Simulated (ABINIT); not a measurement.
# TePd (P6_3/mmc) in ABINIT: single point with PBEsol

Aim: the single point of TePd with PBEsol.

Everything below comes from runs of ABINIT 10.8.3 (patched build). Logs are shortened: lines on timing, memory, paths and dates and some standing lists are left out, and cuts for length are marked. The log counts tension as positive stress, the text compression.

## 1. Starting point

It takes space group P6_3/mmc (No. 194, hexagonal). Conventional cell: a = 4.152 Å, b = 4.152 Å, c = 5.672 Å, α = 90.00°, β = 90.00°, γ = 120.00°. Te (site symmetry -6m2) has 6 Pd at 2.79 Å as nearest neighbours. Pd (site symmetry -3m) is surrounded by 6 Te at 2.79 Å and 2 Pd at 2.84 Å.

## 2. Single point, PBEsol

run.abi

```
# Pseudopotentials
pp_dirpath "./"
pseudos "Te.upf, Pd.upf"

# Structure
acell 3*1.0 Angstrom
rprim
     4.1521000000     0.0000000000     0.0000000000
    -2.0760500000     3.5958240791     0.0000000000
     0.0000000000     0.0000000000     5.6719000000
ntypat 2
znucl 52 46
natom 4
typat 1 1 2 2
xred
     0.6666666667     0.3333333333     0.7500000000
     0.3333333333     0.6666666667     0.2500000000
     0.0000000000     0.0000000000     0.5000000000
     0.0000000000     0.0000000000     0.0000000000

# Plane-wave basis
ecut 37.0

# k points
kptopt 1
ngkpt 5 5 4
nshiftk 1
shiftk 0.0 0.0 0.0

# Exchange and correlation
ixc -116133

# Bands and occupations
nband 41
occopt 3
tsmear 0.05 eV

# SCF cycle
nstep 100
tolvrs 1.0e-10

# Output
iomode 3
prtwf 0
prtden 0
prteig 0
prtebands 0
enunit 1
```

Potentials or basis: PseudoDojo NC SR PBEsol v0.4.1 standard.

The run is started by

```sh
$ mpirun --bind-to none -np 4 abinit run.abi > log 2>&1
```

run.abo:

```text
.Version 10.8.3 of ABINIT
 Symmetries : space group P6_3/m m c (#194); Bravais hP (primitive hexag.)
================================================================================
 Values of the parameters that define the memory need of the present run
     intxc =       0    ionmov =       0      iscf =       7    lmnmax =       6
     lnmax =       6     mgfft =      60  mpssoang =       3    mqgrid =    3001
     natom =       4  nloc_mem =       1    nspden =       1   nspinor =       1
    nsppol =       1      nsym =      24    n1xccc =    2501    ntypat =       2
    occopt =       3   xclevel =       2
       mpw =        6167          nfft =      121500          nkpt =          15
================================================================================
================================================================================

--------------------------------------------------------------------------------
------------- Echo of variables that govern the present computation ------------
--------------------------------------------------------------------------------
 -outvars: echo values of preprocessed input variables --------
            acell      1.8897261259E+00  1.8897261259E+00  1.8897261259E+00 Bohr
              amu      1.27600000E+02  1.06420000E+02
             ecut      3.70000000E+01 Hartree
           enunit           1
              ixc     -116133
         kptrlatt        5    0    0      0    5    0      0    0    4
          kptrlen      3.92316592E+01
            natom           4
            nband          41
            ngfft          45      45      60
             nkpt          15
            nstep         100
             nsym          24
           ntypat           2
           occopt           3
           prtden           0
        prtebands           0
           prteig           0
            prtwf           0
            rprim      4.1521000000E+00  0.0000000000E+00  0.0000000000E+00
                      -2.0760500000E+00  3.5958240791E+00  0.0000000000E+00
                       0.0000000000E+00  0.0000000000E+00  5.6719000000E+00
          spgroup         194
           tolvrs      1.00000000E-10
           tsmear      1.83746611E-03 Hartree
            typat      1  1  2  2
           xangst      2.0760500000E+00  1.1986080264E+00  4.2539250000E+00
                       1.0532755972E-17  2.3972160527E+00  1.4179750000E+00
                      -3.0731713470E-16 -1.3307222284E-16  2.8359500000E+00
                      -3.0731713470E-16 -1.3307222284E-16  0.0000000000E+00
            xcart      3.9231659237E+00  2.2650409021E+00  8.0387532102E+00
                       1.9904024139E-17  4.5300818043E+00  2.6795844034E+00
                      -5.8074521839E-16 -2.5147005613E-16  5.3591688068E+00
                      -5.8074521839E-16 -2.5147005613E-16  0.0000000000E+00
             xred      6.6666666667E-01  3.3333333333E-01  7.5000000000E-01
                       3.3333333333E-01  6.6666666667E-01  2.5000000000E-01
                      -9.2518585385E-17 -3.7007434154E-17  5.0000000000E-01
                      -9.2518585385E-17 -3.7007434154E-17  0.0000000000E+00
            znucl       52.00000   46.00000

================================================================================

 chkinp: Checking input parameters for consistency.

================================================================================
== DATASET  1 ==================================================================

--- !DatasetInfo
iteration_state: {dtset: 1, }
dimensions: {natom: 4, nkpt: 15, mband: 41, nsppol: 1, nspinor: 1, nspden: 1, mpw: 6167, }
cutoff_energies: {ecut:  37.0, pawecutdg:  -1.0, }
electrons: {nelect:   6.80000000E+01, charge:   0.00000000E+00, occopt:   3.00000000E+00, tsmear:   1.83746611E-03, }
meta: {optdriver: 0, ionmov: 0, optcell: 0, iscf: 7, paral_kgb: 0, }
...

 Real(R)+Recip(G) space primitive vectors, cartesian coordinates (Bohr,Bohr^-1):
 R(1)=  7.8463318  0.0000000  0.0000000  G(1)=  0.1274481  0.0735822  0.0000000
 R(2)= -3.9231659  6.7951227  0.0000000  G(2)=  0.0000000  0.1471644  0.0000000
 R(3)=  0.0000000  0.0000000 10.7183376  G(3)=  0.0000000  0.0000000  0.0932981
 Unit cell volume ucvol=  5.7146733E+02 bohr^3
 Angles (23,13,12)=  9.00000000E+01  9.00000000E+01  1.20000000E+02 degrees

 getcut: wavevector=  0.0000  0.0000  0.0000  ngfft=  45  45  60
         ecut(hartree)=     37.000   => boxcut(ratio)=   2.04436

--- Pseudopotential description ------------------------------------------------
- pspini: atom type   1  psp file is ./Te.upf
12 -116133 2 -1 1294                          pspcod,pspxc,lmax,lloc,mmax
     nproj     2     2     2

- pspini: atom type   2  psp file is ./Pd.upf
12 -116133 2 -1 1238                          pspcod,pspxc,lmax,lloc,mmax
     nproj     2     2     2

   8.56791880E+03                                ecore*ucvol(ha*bohr**3)
--------------------------------------------------------------------------------

================================================================================

--- !BeginCycle
iteration_state: {dtset: 1, }
solver: {iscf: 7, nstep: 100, nline: 4, wfoptalg: 0, }
tolerances: {tolvrs: 1.00E-10, }
...

     iter   Etot(hartree)      deltaE(h)  residm     vres2
 ETOT  1  -477.63891482794    -4.776E+02 1.157E-01 5.089E+03
 ETOT  2  -476.94865414682     6.903E-01 1.844E-02 1.189E+04
 ETOT  3  -479.03126194695    -2.083E+00 1.531E-02 6.356E+02
 ETOT  4  -479.10681164426    -7.555E-02 4.233E-03 1.702E+02
 ETOT  5  -479.13471058841    -2.790E-02 5.230E-04 7.356E-01
 ETOT  6  -479.13482095315    -1.104E-04 5.017E-04 2.857E-01
 ETOT  7  -479.13486720068    -4.625E-05 2.921E-04 1.099E-03
 ETOT  8  -479.13486737464    -1.740E-07 4.116E-04 1.545E-04
 ETOT  9  -479.13486739919    -2.455E-08 3.575E-04 3.296E-06
 ETOT 10  -479.13486739974    -5.501E-10 4.473E-04 2.055E-08
 ETOT 11  -479.13486739974     5.116E-12 2.838E-04 4.445E-11

 At SCF step   11       vres2   =  4.45E-11 < tolvrs=  1.00E-10 =>converged.

 Cartesian components of stress tensor (hartree/bohr^3)
  sigma(1 1)=  2.41272278E-05  sigma(3 2)=  0.00000000E+00
  sigma(2 2)=  2.41272271E-05  sigma(3 1)=  0.00000000E+00
  sigma(3 3)=  5.73453505E-05  sigma(2 1)=  0.00000000E+00

--- !ResultsGS
iteration_state: {dtset: 1, }
comment   : Summary of ground state results
lattice_vectors:
- [  7.8463318,   0.0000000,   0.0000000, ]
- [ -3.9231659,   6.7951227,   0.0000000, ]
- [  0.0000000,   0.0000000,  10.7183376, ]
lattice_lengths: [   7.84633,    7.84633,   10.71834, ]
lattice_angles: [ 90.000,  90.000, 120.000, ] # degrees, (23, 13, 12)
lattice_volume:   5.7146733E+02
convergence: {deltae:  5.116E-12, res2:  4.445E-11, residm:  2.838E-04, diffor: null, }
etotal    :  -4.79134867E+02
entropy   :   0.00000000E+00
fermie    :   3.32837702E-01
cartesian_stress_tensor: # hartree/bohr^3
- [  2.41272278E-05,   0.00000000E+00,   0.00000000E+00, ]
- [  0.00000000E+00,   2.41272271E-05,   0.00000000E+00, ]
- [  0.00000000E+00,   0.00000000E+00,   5.73453505E-05, ]
pressure_GPa:  -1.0356E+00
xred      :
- [  6.6667E-01,   3.3333E-01,   7.5000E-01, Te]
- [  3.3333E-01,   6.6667E-01,   2.5000E-01, Te]
- [ -9.2519E-17,  -3.7007E-17,   5.0000E-01, Pd]
- [ -9.2519E-17,  -3.7007E-17,   0.0000E+00, Pd]
cartesian_forces: # hartree/bohr
- [ -2.74537991E-28,  -4.75513748E-28,  -0.00000000E+00, ]
- [  2.74537991E-28,   4.75513748E-28,  -0.00000000E+00, ]
- [ -0.00000000E+00,  -0.00000000E+00,  -0.00000000E+00, ]
- [ -0.00000000E+00,  -0.00000000E+00,  -0.00000000E+00, ]
force_length_stats: {min:   0.00000000E+00, max:   5.49075981E-28, mean:   2.74537991E-28, }
...

 Integrated electronic density in atomic spheres:
 ------------------------------------------------
 Atom  Sphere_radius  Integrated_density
    1        2.00000         11.90732822
    2        2.00000         11.90732822
    3        2.00000         15.30152918
    4        2.00000         15.30152918
================================================================================

 ----iterations are completed or convergence reached----

 Mean square residual over all n,k,spin=   49.139E-08; max=  28.379E-05
 reduced coordinates (array xred) for    4 atoms
       0.666666666667      0.333333333333      0.750000000000
       0.333333333333      0.666666666667      0.250000000000
      -0.000000000000     -0.000000000000      0.500000000000
      -0.000000000000     -0.000000000000      0.000000000000
 rms dE/dt=  1.2437E-27; max dE/dt=  2.1541E-27; dE/dt below (all hartree)
    1       0.000000000000      0.000000000000      0.000000000000
    2      -0.000000000000     -0.000000000000      0.000000000000
    3       0.000000000000      0.000000000000      0.000000000000
    4       0.000000000000      0.000000000000      0.000000000000

 cartesian coordinates (angstrom) at end:
    1      2.07605000000000     1.19860802636667     4.25392500000000
    2      0.00000000000000     2.39721605273333     1.41797500000000
    3     -0.00000000000000    -0.00000000000000     2.83595000000000
    4     -0.00000000000000    -0.00000000000000     0.00000000000000

 cartesian forces (hartree/bohr) at end:
    1     -0.00000000000000    -0.00000000000000    -0.00000000000000
    2      0.00000000000000     0.00000000000000    -0.00000000000000
    3     -0.00000000000000    -0.00000000000000    -0.00000000000000
    4     -0.00000000000000    -0.00000000000000    -0.00000000000000
 frms,max,avg= 2.2415933E-28 4.7551375E-28   0.000E+00  0.000E+00  0.000E+00 h/b

 cartesian forces (eV/Angstrom) at end:
    1     -0.00000000000000    -0.00000000000000    -0.00000000000000
    2      0.00000000000000     0.00000000000000    -0.00000000000000
    3     -0.00000000000000    -0.00000000000000    -0.00000000000000
    4     -0.00000000000000    -0.00000000000000    -0.00000000000000
 frms,max,avg= 1.1526736E-26 2.4451900E-26   0.000E+00  0.000E+00  0.000E+00 e/A
 length scales=  1.889726125908  1.889726125908  1.889726125908 bohr
              =  1.000000000000  1.000000000000  1.000000000000 angstroms
 Fermi (or HOMO) energy (eV) =   9.05698   Average Vxc (eV)= -11.98661
 Eigenvalues (   eV  ) for nkpt=  15  k points:
 kpt#   1, nband= 41, wtk=  0.01000, kpt=  0.0000  0.0000  0.0000 (reduced coord)
 -75.55110  -75.53871  -41.38993  -41.35389  -41.35389  -41.33818  -41.33818  -41.22733
 -28.46524  -28.46524  -28.46073  -28.46038  -28.45958  -28.45958  -28.45759  -28.45759
 -28.45363  -28.45363   -4.47936   -2.09830    2.48657    3.58208    3.58208    4.53701
   5.36223    5.36223    5.80984    5.80984    6.87308    6.87308    7.94013    7.94013
   8.77271    9.51652   10.82281   10.82281   11.33304   12.31989   14.24779   14.24779
  17.25459
 prteigrs : prtvol=0 or 1, do not print more k-points.

--- !EnergyTerms
iteration_state     : {dtset: 1, }
comment             : Components of total free energy in Hartree
kinetic             :  2.05238925297506E+02
hartree             :  1.13932566760739E+02
xc                  : -8.98549628584930E+01
Ewald energy        : -3.10573159477524E+02
psp_core            :  1.49928409452739E+01
local_psp           : -3.55604241910816E+02
non_local_psp       : -5.72662309670515E+01
internal            : -4.79134262210365E+02
'-kT*entropy'       : -6.05189373926742E-04
total_energy        : -4.79134867399739E+02
total_energy_eV     : -1.30379239407312E+04
band_energy         : -4.48532703588067E+01
...

 Cartesian components of stress tensor (hartree/bohr^3)
  sigma(1 1)=  2.41272278E-05  sigma(3 2)=  0.00000000E+00
  sigma(2 2)=  2.41272271E-05  sigma(3 1)=  0.00000000E+00
  sigma(3 3)=  5.73453505E-05  sigma(2 1)=  0.00000000E+00

-Cartesian components of stress tensor (GPa)         [Pressure= -1.0356E+00 GPa]
- sigma(1 1)=  7.09847548E-01  sigma(3 2)=  0.00000000E+00
- sigma(2 2)=  7.09847528E-01  sigma(3 1)=  0.00000000E+00
- sigma(3 3)=  1.68715846E+00  sigma(2 1)=  0.00000000E+00

== END DATASET(S) ==============================================================
================================================================================

 -outvars: echo values of variables after computation  --------
            acell      1.8897261259E+00  1.8897261259E+00  1.8897261259E+00 Bohr
           etotal     -4.7913486740E+02
            fcart     -2.7453799054E-28 -4.7551374822E-28 -0.0000000000E+00
                       2.7453799054E-28  4.7551374822E-28 -0.0000000000E+00
                      -0.0000000000E+00 -0.0000000000E+00 -0.0000000000E+00
                      -0.0000000000E+00 -0.0000000000E+00 -0.0000000000E+00
            rprim      4.1521000000E+00  0.0000000000E+00  0.0000000000E+00
                      -2.0760500000E+00  3.5958240791E+00  0.0000000000E+00
                       0.0000000000E+00  0.0000000000E+00  5.6719000000E+00
           strten      2.4127227764E-05  2.4127227083E-05  5.7345350490E-05
                       0.0000000000E+00  0.0000000000E+00  0.0000000000E+00
           xangst      2.0760500000E+00  1.1986080264E+00  4.2539250000E+00
                       1.0532755972E-17  2.3972160527E+00  1.4179750000E+00
                      -3.0731713470E-16 -1.3307222284E-16  2.8359500000E+00
                      -3.0731713470E-16 -1.3307222284E-16  0.0000000000E+00
             xred      6.6666666667E-01  3.3333333333E-01  7.5000000000E-01
                       3.3333333333E-01  6.6666666667E-01  2.5000000000E-01
                      -9.2518585385E-17 -3.7007434154E-17  5.0000000000E-01
                      -9.2518585385E-17 -3.7007434154E-17  0.0000000000E+00
 Calculation completed.
```

It took 39 s on 4 MPI ranks of Arm Neoverse V2, shared host; peak memory 0.4 GiB.

What came out:

| Item | Value |
| --- | --- |
| Free energy | -13037.9239 eV |
| Pressure | -1.0 GPa |
| Band gap on the k mesh | none (metal or under the smearing width) |
| Valence electrons inside the program's atomic spheres | Te 11.91; Pd 15.30 |

Levels at points of the mesh, in eV from the Fermi level:
| k point | band 30 | band 31 | band 32 | band 33 | band 34 | band 35 | band 36 | band 37 | band 38 | band 39 |
| --- | --- | --- | --- | --- | --- | --- | --- | --- | --- | --- |
| (0.00, 0.00, 0.00) | -2.18 | -1.12 | -1.12 | -0.28 | 0.46 | 1.77 | 1.77 | 2.28 | 3.26 | 5.19 |
| (0.00, 0.00, 0.50) | -3.12 | -1.88 | -1.88 | 0.84 | 0.84 | 0.84 | 0.84 | 4.44 | 4.44 | 5.88 |

Spin-orbit coupling is left out, which matters for the levels of Te.
